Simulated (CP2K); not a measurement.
Runs of CP2K 2026.2 on HfO2. Symmetry: Fm-3m, No. 225, cubic system. Conventional cell: a = 5.115 Å, b = 5.115 Å, c = 5.115 Å, α = 90.00°, β = 90.00°, γ = 90.00°. Around Hf (site symmetry m-3m) lie 8 O at 2.21 Å. O (site symmetry -43m) has 4 Hf at 2.21 Å as nearest neighbours. Measurements of this composition are mostly on another form, of space group No. 14.

```tsv
level	U	PLUS_U_METHOD	gap on the mesh (eV)
PBE+U	Hf d U = 4.0 eV	MULLIKEN	5.07
PBE+U	Hf d U = 8.0 eV	MULLIKEN	5.53
PBE+U	Hf d U = 2.0 eV	MULLIKEN	(a)
PBE+U	Hf d U = 6.0 eV	MULLIKEN	5.53
PBE	-	-	3.97
```

Alike in all rows: task projected density of states; potentials or basis GTH_POTENTIALS Hf GTH-PBE-q12, O GTH-PBE-q6; DZVP-MOLOPT-SR-GTH basis; no spin polarisation; cell as given; k mesh 7 × 7 × 7; smearing fermi-dirac 0.05 eV.

Problem. Fill in the values left out.

Solution. (a) 4.52.

Caveats: spin-orbit coupling is left out, which moves the levels of the heavy elements; an odd mesh through Γ misses points on the zone boundary, where band edges often lie; the basis of atomic orbitals isn't converged, which shifts pressures, moduli and gaps; this program's U acts on Mulliken populations of all basis functions of the shell, so it isn't the U of plane-wave codes (some runs); energies scatter by some meV and the pressure isn't listed (some runs); the run breaks the cell's symmetry a little (some runs).

A k mesh can miss the band edges, and the runs leave out spin-orbit coupling on Hf.

Cost: 5 timed runs behind this (inputs of 3 atoms) took 62 to 64 s of wall time each (median 64 s), on one thread of Arm Neoverse V1. Launch command: `OMP_NUM_THREADS=1 cp2k.psmp -i hfo2_pdos.inp -o hfo2_pdos.out`. The hosts were shared with other jobs, which can slow a run.
